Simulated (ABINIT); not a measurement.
Crystal: Cu3Pt.

```
Pt Cu
1.0
     3.71000    0.00000    0.00000
     0.00000    3.71000    0.00000
     0.00000    0.00000    3.71000
Pt Cu
1 3
Direct
  0.00000 0.00000 0.00000
  0.50000 0.50000 0.00000
  0.50000 0.00000 0.50000
  0.00000 0.50000 0.50000
```

Base run:

- Program: ABINIT 10.8.3 (patched build)
- Functional: PBEsol
- Potentials or basis: PseudoDojo NC SR PBEsol v0.4 stringent
- Cutoff: 1415 eV
- k mesh: 7 × 7 × 7
- Occupations: fermi-dirac, width 0.05 eV
- Spin: no spin polarisation

Its results: band gap on the k mesh none (metal or under the smearing width); pressure -6.4 GPa.

Question: The run is repeated on the same cell with these changes: potentials or basis from PseudoDojo NC SR PBEsol v0.4 stringent to JTH PAW PBE v2.0; cutoff from 1415 eV to 707 eV; valence electrons from 75 to 67. What comes out?

Answer: Band gap on the k mesh none (metal or under the smearing width); pressure -5.6 GPa.

Caveats: the PAW data sets were made with another functional, which shifts forces and pressure a little (some runs).

Timing: of two timed runs behind this (PBEsol single point; inputs of 4 atoms), the shorter took 2.5 min of wall time and the longer 4.1 min, on one thread of Intel Xeon 6975P-C (Granite Rapids). Launch command: `abinit run.abi > log 2>&1`. The hosts were shared with other jobs, which can slow a run.
